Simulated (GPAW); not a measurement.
# WC (Fm-3m) in GPAW: a series of runs

The runs below take WC through single point, relaxation of the atoms, with PBE.

Program: GPAW 26.7.0. These are calculated values, not measurements. Logs are shortened: lines on timing, memory, paths and dates and some standing lists are left out, and cuts for length are marked. The log counts tension as positive stress, the text compression.

## (1) The structure

The structure is cubic, space group Fm-3m (No. 225). The conventional cell has a = 4.385 Å, b = 4.385 Å, c = 4.385 Å, α = 90.00°, β = 90.00°, γ = 90.00°. W (site symmetry m-3m) has 6 C at 2.19 Å as nearest neighbours. C (site symmetry m-3m) has 6 W at 2.19 Å as nearest neighbours.

Measurements of this composition are mostly on another form, of space group No. 187.

## (2) Single point, PBE

Contents of run.py:

```python
from ase.dft.bandgap import bandgap
from ase.io import read, write
from ase.units import GPa
from gpaw import GPAW, PW

atoms = read('POSCAR')

calc = GPAW(mode=PW(650),
            xc='PBE',
            kpts={'size': (8, 8, 8), 'gamma': True},
            occupations={'name': 'fermi-dirac', 'width': 0.05},
            nbands=19,
            maxiter=120,
            txt='gpaw.txt')
atoms.calc = calc
energy = atoms.get_potential_energy()
forces = atoms.get_forces()
stress = atoms.get_stress()
calc.write('gs.gpw')
write('result.traj', atoms)
print(f'Energy: {energy:.6f} eV')
print('Forces (eV/A):')
print(forces.round(4))
print('Stress (GPa):', (stress / GPa).round(3))
print('Fermi level:', round(calc.get_fermi_level(), 4), 'eV')
print(f'Gap: {bandgap(calc)[0]:.4f} eV, direct: {bandgap(calc, direct=True)[0]:.4f} eV')
```

Contents of POSCAR:

```
WC
1.0
    0.0000000000      2.1926840000      2.1926840000
    2.1926840000      0.0000000000      2.1926840000
    2.1926840000      2.1926840000      0.0000000000
W C
1 1
Direct
    0.0000000000      0.0000000000      0.0000000000
    0.5000000000      0.5000000000      0.5000000000
```

Potentials or basis: GPAW PAW data sets (gpaw-data 1.2.1), pw.

Launch:

```bash
> OMP_NUM_THREADS=1 python run.py
```

gpaw.txt:

```text
__  _  _
 | _ |_)|_||  |
 |__||  | ||/\| - 26.7.0

Input parameters:
  mode=PW(ecut=650.0),
  kpts=MonkhorstPack(size=(8, 8, 8), gamma=True),
  maxiter=120,
  nbands=19,
  occupations=Occupations(name='fermi-dirac', width=0.05),
  xc=XC(name='PBE')

Diagonalizing LCAO Hamiltonian
Converting LCAO to pw mode

              C

       W

Atoms  # Å, Bohr magnetons
|   | symbol |        x |        y |        z |    initial magnetic moments |
|---|--------|----------|----------|----------|-----------------------------|
| 0 |      W | 0.000000 | 0.000000 | 0.000000 | ( 0.0000,  0.0000,  0.0000) |
| 1 |      C | 2.192684 | 2.192684 | 2.192684 | ( 0.0000,  0.0000,  0.0000) |

Unit cell  # Å
| periodic |        x |        y |        z |  lengths |    angles |
|----------|----------|----------|----------|----------|-----------|
|      yes | 0.000000 | 2.192684 | 2.192684 | 3.100923 | 60.000000 |
|      yes | 2.192684 | 0.000000 | 2.192684 | 3.100923 | 60.000000 |
|      yes | 2.192684 | 2.192684 | 0.000000 | 3.100923 | 60.000000 |

Number of symmetries: 48
Symmetry operations  # r_c * U_cc + t_c -> r_c
|    | kind |            matrix            |
|----|------|------------------------------|
|  0 |  σ   |  1, 0, 0,  1, 0,-1,  1,-1, 0 |
|  1 |  C2  |  1, 0, 0,  1,-1, 0,  1, 0,-1 |
|  2 |  E   |  1, 0, 0,  0, 1, 0,  0, 0, 1 |
|  3 |  σ   |  1, 0, 0,  0, 0, 1,  0, 1, 0 |
|  4 |  C4  |  1, 0,-1,  1, 0, 0,  1,-1, 0 |
|  5 |  S6  |  1, 0,-1,  1,-1, 0,  1, 0, 0 |
|  6 |  σ   |  1, 0,-1,  0, 1,-1,  0, 0,-1 |
|  7 |  C3  |  1, 0,-1,  0, 0,-1,  0, 1,-1 |
|  8 |  S6  |  1,-1, 0,  1, 0, 0,  1, 0,-1 |
|  9 |  C4  |  1,-1, 0,  1, 0,-1,  1, 0, 0 |
| 10 |  C3  |  1,-1, 0,  0,-1, 1,  0,-1, 0 |
| 11 |  σ   |  1,-1, 0,  0,-1, 0,  0,-1, 1 |
| 12 |  σ   |  0, 1, 0,  1, 0, 0,  0, 0, 1 |
| 13 |  C4  |  0, 1, 0,  0, 1,-1, -1, 1, 0 |
| 14 |  C3  |  0, 1, 0,  0, 0, 1,  1, 0, 0 |
| 15 |  S6  |  0, 1, 0, -1, 1, 0,  0, 1,-1 |
| 16 |  C2  |  0, 1,-1,  1, 0,-1,  0, 0,-1 |
| 17 |  σ   |  0, 1,-1,  0, 1, 0, -1, 1, 0 |
| 18 |  S4  |  0, 1,-1,  0, 0,-1,  1, 0,-1 |
| 19 |  C4  |  0, 1,-1, -1, 1, 0,  0, 1, 0 |
| 20 |  C3  |  0, 0, 1,  1, 0, 0,  0, 1, 0 |
| 21 |  σ   |  0, 0, 1,  0, 1, 0,  1, 0, 0 |
| 22 |  S6  |  0, 0, 1,  0,-1, 1, -1, 0, 1 |
| 23 |  C4  |  0, 0, 1, -1, 0, 1,  0,-1, 1 |
| 24 |  S4  |  0, 0,-1,  1, 0,-1,  0, 1,-1 |
| 25 |  C3  |  0, 0,-1,  0, 1,-1,  1, 0,-1 |
| 26 |  C2  |  0, 0,-1,  0,-1, 0, -1, 0, 0 |
| 27 |  S6  |  0, 0,-1, -1, 0, 0,  0,-1, 0 |
| 28 |  S4  |  0,-1, 1,  1,-1, 0,  0,-1, 0 |
| 29 |  C4  |  0,-1, 1,  0, 0, 1, -1, 0, 1 |
| 30 |  C2  |  0,-1, 1,  0,-1, 0,  1,-1, 0 |
| 31 |  σ   |  0,-1, 1, -1, 0, 1,  0, 0, 1 |
| 32 |  C3  |  0,-1, 0,  1,-1, 0,  0,-1, 1 |
| 33 |  S6  |  0,-1, 0,  0, 0,-1, -1, 0, 0 |
| 34 |  S4  |  0,-1, 0,  0,-1, 1,  1,-1, 0 |
| 35 |  C2  |  0,-1, 0, -1, 0, 0,  0, 0,-1 |
| 36 |  C2  | -1, 1, 0,  0, 1, 0,  0, 1,-1 |
| 37 |  S6  | -1, 1, 0,  0, 1,-1,  0, 1, 0 |
| 38 |  S4  | -1, 1, 0, -1, 0, 1, -1, 0, 0 |
| 39 |  C3  | -1, 1, 0, -1, 0, 0, -1, 0, 1 |
| 40 |  S6  | -1, 0, 1,  0, 0, 1,  0,-1, 1 |
| 41 |  C2  | -1, 0, 1,  0,-1, 1,  0, 0, 1 |
| 42 |  C3  | -1, 0, 1, -1, 1, 0, -1, 0, 0 |
| 43 |  S4  | -1, 0, 1, -1, 0, 0, -1, 1, 0 |
| 44 |  C2  | -1, 0, 0,  0, 0,-1,  0,-1, 0 |
| 45 |  i   | -1, 0, 0,  0,-1, 0,  0, 0,-1 |
| 46 |  σ   | -1, 0, 0, -1, 1, 0, -1, 0, 1 |
| 47 |  C2  | -1, 0, 0, -1, 0, 1, -1, 1, 0 |

BZ-sampling:
  Number of BZ points: 512
  Number of IBZ points: 29

  Monkhorst-Pack size: [8, 8, 8]
  Monkhorst-Pack shift: [0.0625, 0.0625, 0.0625]

K-points  # in reciprocal-cell coordinates
|     |                                coordinates |     weight |
|-----|--------------------------------------------|------------|
|   0 | (  0.00000000,   0.00000000,   0.00000000) | 0.00195312 |
|   1 | (  0.12500000,   0.12500000,   0.00000000) | 0.01171875 |
|   2 | (  0.12500000,   0.12500000,   0.12500000) | 0.01562500 |
|   3 | (  0.25000000,   0.12500000,   0.12500000) | 0.02343750 |
|   4 | (  0.25000000,   0.25000000,   0.00000000) | 0.01171875 |
|   5 | (  0.25000000,   0.25000000,   0.12500000) | 0.04687500 |
|   6 | (  0.25000000,   0.25000000,   0.25000000) | 0.01562500 |
|   7 | (  0.37500000,   0.25000000,  -0.37500000) | 0.04687500 |
|   8 | (  0.37500000,   0.25000000,   0.12500000) | 0.04687500 |
|   9 | (  0.37500000,   0.25000000,   0.25000000) | 0.04687500 |
| ... |                                            |            |
|  28 | (  0.50000000,   0.50000000,   0.50000000) | 0.00781250 |

Plane wave coefficients: 821
Cutoff: 650.0 eV

Spin-components: 1 (collinear spins)
Bands:           19
Projectors:      11
Spin-degeneracy: 2
Datatype:        complex128

Parallelization:
  kpt:    1
  domain: 1
  band:   1

Density:
  Valence electrons: 18.0
  Components: 1
  Grid points: [20 20 20]
  Charge: 0.0  # |e|

Potential:
  Grid points: [20 20 20]

species:
  W:
    name:    Tungsten
    Z:       74.0
    valence: 14
    core:    60
    charge:  0.0  # [|e|]
    compensation charges:
      type: gauss
      rc: 0.40  # [Å]
      lmax: 2
    cutoffs:
      filter: 2.36  # [Å]
      core: 3.02  # [Å]
    projectors
    | kind |    occ | energy [eV] | rcut [Å] |
    |------|--------|-------------|----------|
    |   5s |  2.000 |     -78.830 |    1.344 |
    |   6s |  2.000 |      -5.697 |    1.344 |
    |   5p |  6.000 |     -43.233 |    1.355 |
    |   6p |  0.000 |      -1.367 |    1.355 |
    |   5d |  4.000 |      -4.494 |    1.228 |
    |    d |        |      22.717 |    1.228 |

    Using partial waves for W as LCAO basis

  C:
    name:    Carbon
    Z:       6.0
    valence: 4
    core:    2
    charge:  0.0  # [|e|]
    compensation charges:
      type: gauss
      rc: 0.20  # [Å]
      lmax: 2
    cutoffs:
      filter: 1.14  # [Å]
      core: 1.14  # [Å]
    projectors
    | kind |    occ | energy [eV] | rcut [Å] |
    |------|--------|-------------|----------|
    |   2s |  2.000 |     -13.751 |    0.635 |
    |   2p |  2.000 |      -5.284 |    0.635 |
    |    s |        |      13.461 |    0.635 |
    |    p |        |      21.927 |    0.635 |
    |    d |        |       0.000 |    0.635 |

    Using partial waves for C as LCAO basis

Reference energy: -439799.299771  # eV

eigensolver:
  PPCG
  Converge bands: occupied
  niter=2

density mixing:
  MSR1-Mixer
  Pratt-step length: 0.05
  Maximum mixing coefficient: 0.75
  Old densities: 10
  SVD Regularization: 0.005
  Good broyden scale: 1.0
  Trust region scale: 1.0
  Backstep threshold: 4.0
  History deletion threshold: 6.0
  Fourier metric: weight=20.0, sigma=0.015

occupation numbers:
  Fermi-Dirac:
    width: 0.0500  # eV

poisson solver:
  ecut: 5200.0  # eV

xc functional:
  name: PBE with 2 nearest neighbor stencil

convergence criteria:
- Maximum [total energy] change in last 3 cyles: 0.0005 eV / valence electron
- Maximum integral of absolute [dens]ity change: 0.0001 electrons / valence electron
- Maximum integral of absolute [eigenst]ate change: 4e-08 eV^2 / valence electron
maximum number of iterations: 120

SCF iterations
|iter     | |      energy | eigst |  dens |
|---------|-|-------------|-------|-------|
|iter:   1| |  -22.062312 | +0.07 |       |
|iter:   2| |  -21.479440 | -2.60 | -0.89 |
|iter:   3| |  -20.189514 | -1.60 | -0.96 |
|iter:   4| |  -20.198997 | -3.65 | -1.74 |
|iter:   5| |  -20.207384 | -3.87 | -1.95 |
|iter:   6| |  -20.207336c| -5.88 | -3.09 |
|iter:   7| |  -20.207337c| -7.38 | -3.87 |
|iter:   8| |  -20.207337c| -7.96c| -4.26c|

Converged in 8 steps
Energy contributions relative to reference atoms: (reference = -439799.299771)

Energy contributions:
  Kinetic:          11.657414
  Coulomb:         -12.879296
  Zero:              0.042337
  External:          0.000000
  Xc:              -19.021028
  Entropy:          -0.013529
  Spinorbit:         0.000000
  ----------------------------
  Free energy:     -20.214101
  Extrapolated:    -20.207337

dipole moment: (-16.314808, -16.314808, -16.314808)  # |e|*Ang

Fermi level: 15.537
Eigenvalues  # (at kpt = [0.000, 0.000, 0.000])
| band index |      eig [eV] | occ [0-2] |
|------------|---------------|-----------|
|          0 |       -59.812 |     2.000 |
|        ... |               |           |
|          5 |        12.671 |     2.000 |
|          6 |        12.671 |     2.000 |
|          7 |        12.671 |     2.000 |
|          8 |        14.356 |     2.000 |
|          9 |        14.356 |     2.000 |
|         10 |        14.356 |     2.000 |
|         11 |        14.467 |     2.000 |
|         12 |        14.467 |     2.000 |
|         13 |        21.881 |     0.000 |
|         14 |        25.196 |     0.000 |
|         15 |        38.496 |     0.000 |
|         16 |        38.496 |     0.000 |
|         17 |        38.496 |     0.000 |
|         18 |        41.344 |     0.000 |

No gap
No difference between direct/indirect transitions

Forces  # eV/Ang
|       x |        y |       z |
|---------|----------|---------|
| 0.00000 | -0.00000 | 0.00000 |  # W    0
| 0.00000 | -0.00000 | 0.00000 |  # C    1

Stress tensor  # eV/Ang^3
|         x |         y |         z |
|-----------|-----------|-----------|
|  0.007453 | -0.000000 | -0.000000 |
| -0.000000 |  0.007453 |  0.000000 |
| -0.000000 |  0.000000 |  0.007453 |

# Writing to gs.gpw (mode='')
```

Wall time 7.9 s (1 thread of AMD EPYC 7R43 (Zen 3), shared host); peak memory 0.15 GiB.

What came out:

```
Free energy            : -20.2141 eV
Pressure               : -1.2 GPa
Band gap on the k mesh : none (metal or under the smearing width)
```

Levels at points of the mesh, in eV from the Fermi level:
```csv
k point,band 5,band 6,band 7,band 8,band 9,band 10,band 11,band 12,band 13,band 14
"(0.00, 0.00, 0.00)",-15.90,-2.87,-2.87,-2.87,-1.18,-1.18,-1.18,-1.07,-1.07,6.34
"(0.50, 0.50, 0.00)",-13.68,-5.87,-5.72,-2.62,-2.62,0.74,2.14,2.14,5.35,7.16
"(0.50, 0.50, 0.50)",-11.34,-9.88,-6.68,-6.68,0.92,0.92,2.21,4.82,8.64,8.64
```

Caveat: the cutoff is short for stress and forces, so pressures can be off by a GPa or more.

## (3) Relaxation of the atoms, PBE (strain = -0.01)

Contents of run.py:

```python
from ase.io import read, write
from ase.optimize import BFGS
from gpaw import GPAW, PW

atoms = read('WC.xyz')

calc = GPAW(mode=PW(800),
            xc='PBE',
            kpts={'size': (10, 10, 10), 'gamma': True},
            occupations={'name': 'fermi-dirac', 'width': 0.05},
            nbands=19,
            convergence={'density': 1e-05, 'forces': 0.0001},
            maxiter=150,
            txt='gpaw.txt')
atoms.calc = calc
opt = BFGS(atoms, trajectory='relax.traj', logfile='-')
done = opt.run(fmax=0.02, steps=60)
calc.write('gs.gpw')
write('result.traj', atoms)
print('Converged:', done)
print('Cell:', atoms.cell.cellpar().round(4))
print('Volume:', round(atoms.get_volume(), 4))
print(atoms.get_scaled_positions().round(5))
```

Contents of WC.xyz:

```xyz
2
Lattice="0.0000000000 2.1926840000 2.1926840000 2.1707571600 0.0000000000 2.1926840000 2.1707571600 2.1926840000 0.0000000000" Properties=species:S:1:pos:R:3 pbc="T T T"
W      0.0000000000      0.0000000000      0.0000000000
C      2.1707571600      2.1926840000      2.1926840000
```

Potentials or basis: GPAW PAW data sets (gpaw-data 1.2.1), pw.

Launch:

```bash
> OMP_NUM_THREADS=1 python run.py
```

gpaw.txt:

```text
__  _  _
 | _ |_)|_||  |
 |__||  | ||/\| - 26.7.0

Input parameters:
  mode=PW(ecut=800.0),
  convergence={'density': 1e-05, 'forces': 0.0001},
  kpts=MonkhorstPack(size=(10, 10, 10), gamma=True),
  maxiter=150,
  nbands=19,
  occupations=Occupations(name='fermi-dirac', width=0.05),
  xc=XC(name='PBE')

Diagonalizing LCAO Hamiltonian
Converting LCAO to pw mode

              C

       W

Atoms  # Å, Bohr magnetons
|   | symbol |        x |        y |        z |    initial magnetic moments |
|---|--------|----------|----------|----------|-----------------------------|
| 0 |      W | 0.000000 | 0.000000 | 0.000000 | ( 0.0000,  0.0000,  0.0000) |
| 1 |      C | 2.170757 | 2.192684 | 2.192684 | ( 0.0000,  0.0000,  0.0000) |

Unit cell  # Å
| periodic |        x |        y |        z |  lengths |    angles |
|----------|----------|----------|----------|----------|-----------|
|      yes | 0.000000 | 2.192684 | 2.192684 | 3.100923 | 60.331898 |
|      yes | 2.170757 | 0.000000 | 2.192684 | 3.085458 | 59.834051 |
|      yes | 2.170757 | 2.192684 | 0.000000 | 3.085458 | 59.834051 |

Number of symmetries: 16
Symmetry operations  # r_c * U_cc + t_c -> r_c
|    | kind |            matrix            |
|----|------|------------------------------|
|  0 |  σ   |  1, 0, 0,  1, 0,-1,  1,-1, 0 |
|  1 |  C2  |  1, 0, 0,  1,-1, 0,  1, 0,-1 |
|  2 |  E   |  1, 0, 0,  0, 1, 0,  0, 0, 1 |
|  3 |  σ   |  1, 0, 0,  0, 0, 1,  0, 1, 0 |
|  4 |  C2  |  0, 1,-1,  1, 0,-1,  0, 0,-1 |
|  5 |  σ   |  0, 1,-1,  0, 1, 0, -1, 1, 0 |
|  6 |  S4  |  0, 1,-1,  0, 0,-1,  1, 0,-1 |
|  7 |  C4  |  0, 1,-1, -1, 1, 0,  0, 1, 0 |
[... 139 lines left out ...]
- Maximum integral of absolute [eigenst]ate change: 4e-08 eV^2 / valence electron
maximum number of iterations: 150

SCF iterations
|iter     | |      energy | eigst |  dens |force |
|---------|-|-------------|-------|-------|------|
|iter:   1| |  -22.110382 | +0.09 |       |      |
|iter:   2| |  -21.523346 | -2.57 | -0.89 |      |
|iter:   3| |  -20.228436 | -1.52 | -0.95 |      |
|iter:   4| |  -20.232766 | -3.36 | -1.73 |      |
|iter:   5| |  -20.241448 | -3.79 | -1.96 |      |
|iter:   6| |  -20.241370c| -5.90 | -3.09 |      |
|iter:   7| |  -20.241370c| -7.43c| -3.85 |      |
|iter:   8| |  -20.241370c| -7.90c| -4.28 |      |
|iter:   9| |  -20.241370c| -9.10c| -5.37c|      |
|iter:  10| |  -20.241370c|-10.10c| -5.96c|-24.73c|

Converged in 10 steps
Energy contributions relative to reference atoms: (reference = -439799.299771)

Energy contributions:
  Kinetic:          13.521510
  Coulomb:         -14.444672
  Zero:              0.046607
  External:          0.000000
  Xc:              -19.361681
  Entropy:          -0.006267
  Spinorbit:         0.000000
  ----------------------------
  Free energy:     -20.244504
  Extrapolated:    -20.241370

dipole moment: (-16.150135, -16.313268, -16.313268)  # |e|*Ang

Fermi level: 15.642
Eigenvalues  # (at kpt = [0.000, 0.000, 0.000])
| band index |      eig [eV] | occ [0-2] |
|------------|---------------|-----------|
|          0 |       -59.619 |     2.000 |
|        ... |               |           |
|          5 |        12.778 |     2.000 |
|          6 |        12.778 |     2.000 |
|          7 |        12.899 |     2.000 |
|          8 |        14.503 |     2.000 |
|          9 |        14.503 |     2.000 |
|         10 |        14.551 |     2.000 |
|         11 |        14.583 |     2.000 |
|         12 |        14.698 |     2.000 |
|         13 |        22.182 |     0.000 |
|         14 |        25.375 |     0.000 |
|         15 |        38.682 |     0.000 |
|         16 |        38.953 |     0.000 |
|         17 |        38.953 |     0.000 |
|         18 |        41.606 |     0.000 |

No gap
No difference between direct/indirect transitions

Forces  # eV/Ang
|       x |       y |       z |
|---------|---------|---------|
| 0.00000 | 0.00000 | 0.00000 |  # W    0
| 0.00000 | 0.00000 | 0.00000 |  # C    1

# Writing to gs.gpw (mode='')
```

Run time: 40 s. Hardware: 1 thread of Arm Neoverse V2, shared host; peak memory 0.19 GiB.

Results:

- Free energy: -20.2445 eV
- Band gap on the k mesh: none (metal or under the smearing width)

Final structure:
```
CELL_PARAMETERS angstrom
0.00000 2.19268 2.19268
2.17076 0.00000 2.19268
2.17076 2.19268 0.00000
ATOMIC_POSITIONS crystal
W 0.00000 0.00000 0.00000
C 0.50000 0.50000 0.50000
```

Caveat: the density grid can change from cell to cell, which puts small steps into energies and stress; the relaxation stopped at its first step, so nothing moved; the real-space grid changes only in steps as the cell moves.

## (4) The reference run

An earlier run on the cell as given: functional PBEsol; potentials or basis PAW data sets generated in the run's folder for this functional; cutoff 800 eV; basis pw; k mesh 10 × 10 × 10; occupations fermi-dirac, width 0.05 eV; no spin polarisation.

- Pressure: -10.8 GPa
- Band gap on the k mesh: none (metal or under the smearing width)

## (5) The runs side by side

```tsv
task	level	potentials or basis	cell	k mesh	cutoff (eV)	maxiter	convergence	optimizer	fmax	max steps	gap on the mesh (eV)	pressure (GPa)
single point	PBE	GPAW PAW data sets (gpaw-data 1.2.1), pw	as given	8 × 8 × 8	650	120	default	-	-	-	none	-1.2
relaxation of the atoms	PBE	GPAW PAW data sets (gpaw-data 1.2.1), pw	atoms relaxed from: strain = -0.01	10 × 10 × 10	800	150	density=1e-05 forces=0.0001	BFGS	0.02 eV/Å	60	none	-
single point	PBEsol	PAW data sets generated in the run's folder for this functional, pw	as given	10 × 10 × 10	800	150	-	-	-	-	none	-10.8
```

Alike in all rows: no spin polarisation; smearing fermi-dirac 0.05 eV.

Caveats: the cutoff is short for stress and forces, so pressures can be off by a GPa or more (some runs); the density grid can change from cell to cell, which puts small steps into energies and stress (some runs); the relaxation stopped at its first step, so nothing moved (some runs); the real-space grid changes only in steps as the cell moves (some runs).

Total energies depend on the potentials used, so only differences within one code and one set of settings carry meaning.
